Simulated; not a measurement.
## Computed properties of Ba2N

```xyz
3
Lattice="1.9954 1.1520 7.3597 -1.9954 1.1520 7.3597 0.0000 -2.3041 7.3597" Properties=species:S:1:pos:R:3 pbc="T T T"
Ba    0.0000    0.0000    5.8929
Ba    0.0000    0.0000   16.1861
N     0.0000    0.0000    0.0000
```

Atoms are numbered in the order listed.

The cell is COD entry 1535917, as deposited and not checked against the literature; nothing was relaxed.

Spin–orbit coupling is left out, though it moves levels of the heavy atoms by tenths of an eV or more.

All numbers are computed: DFT, PBE, all-electron LAPW, scalar-relativistic; DFT, PBE, PAW with the program's default frozen-core files, scalar-relativistic.

For LAPW: a Γ-centred 9×9×9 k mesh, Fermi–Dirac smearing of 0.02 eV, basis error target 1 meV/atom, no spin polarisation. PAW takes a cutoff of 420 eV at this cell. The runs share mesh, smearing and spin set-up. Values come from LAPW unless marked.

| Quantity | Value |
| --- | --- |
| Pressure at this cell | 1.21 GPa |
| Band gap | none: with an odd electron count and no spin polarisation the bands can't all be full, a metal in this set-up (spin order or a larger cell could open a gap) |
| Stress xx, yy, zz (compression positive) | 0.90, 0.90, 1.82 GPa |
| Largest force | 0.163 eV/Å on Ba1 |
| Density of states at the Fermi level (0.2 eV bin) | 2.34 states/eV per cell |
| Löwdin charges (with 1.06 e of the cell spilling out of the atomic basis, so their sizes and signs hang on that basis) | Ba1 1.39, N3 -1.72 e |
| Bader charges (from the PAW run) | Ba1 +0.87, N3 -1.74 e |
| Volume per atom | 33.84 Å³ |

Cost: of two timed runs behind this (inputs of 3 atoms), the shorter took 33 s of wall time and the longer 89 s, on one thread of Arm Neoverse V1. Launch command: `dft run input.yaml --threads 1 --pin off --max-ram 4096MiB --backend cpu --events-out ev --progress --plain --runs-dir out`. The hosts were shared, and the program was a development build.
